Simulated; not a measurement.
Crystal: FeI2.

```
I Fe
1.0
     4.04000    0.00000    0.00000
    -2.02000    3.49874    0.00000
     0.00000    0.00000    6.75000
I Fe
2 1
Direct
  0.66667 0.33333 0.75000
  0.33333 0.66667 0.25000
  0.00000 0.00000 0.00000
```

Base run:

| Property | Result |
| --- | --- |
| Program | unnamed code |
| Functional | PBE |
| Potentials or basis | built-in PAW |
| Cutoff | 420 eV (not typed: the program's choice for these potentials) |
| k mesh | 8 × 8 × 4 |
| Occupations | fermi-dirac, width 0.05 eV |
| Spin | collinear spin, ferromagnetic start |
| Starting moments | [0.0, 0.0, 3.0] μB |

Its results: band gap on the k mesh none (metal or under the smearing width); pressure -1.2 GPa; net moment 4.00 μB per cell; site moments I +0.16; Fe +3.47 μB; largest force 0.582 eV/Å.

**Question.** The run is repeated on the same cell with these changes: functional from PBE to LDA. What comes out?

**Answer.** Band gap on the k mesh none (metal or under the smearing width); pressure -5.4 GPa; net moment 4.00 μB per cell; site moments I +0.17; Fe +3.43 μB; largest force 0.877 eV/Å.

LDA binds more tightly than PBE, so the same cell stands under less pressure.

Caveats: spin-orbit coupling is left out, which moves the levels of the heavy elements; the cell's inner coordinates are idealised or old, which leaves forces on the atoms; semilocal functionals often make such compounds metallic where correlation or magnetic order opens a gap, which also shifts bond lengths; this functional lacks dispersion, which binds the layers, so the pressure and a relaxed spacing across them are unreliable (some runs); the PAW data sets come from PBE, with cores solved anew for the run's functional, which leaves a small shift of forces and pressure (some runs).

Wall time of the runs with 3 atoms in the input: PBE band structure, 33 s; LDA band structure, 47 s. They ran on 2 threads of Intel Xeon at 2.5 GHz (Skylake/Cascade Lake). Launch command: `dft run input.yaml --threads 2 --pin off --max-ram 5632MiB --backend cpu --events-out ev --progress --plain --runs-dir out`. Each time covers all that its run computed. The hosts were shared, so the times are rough. The program was a development build.
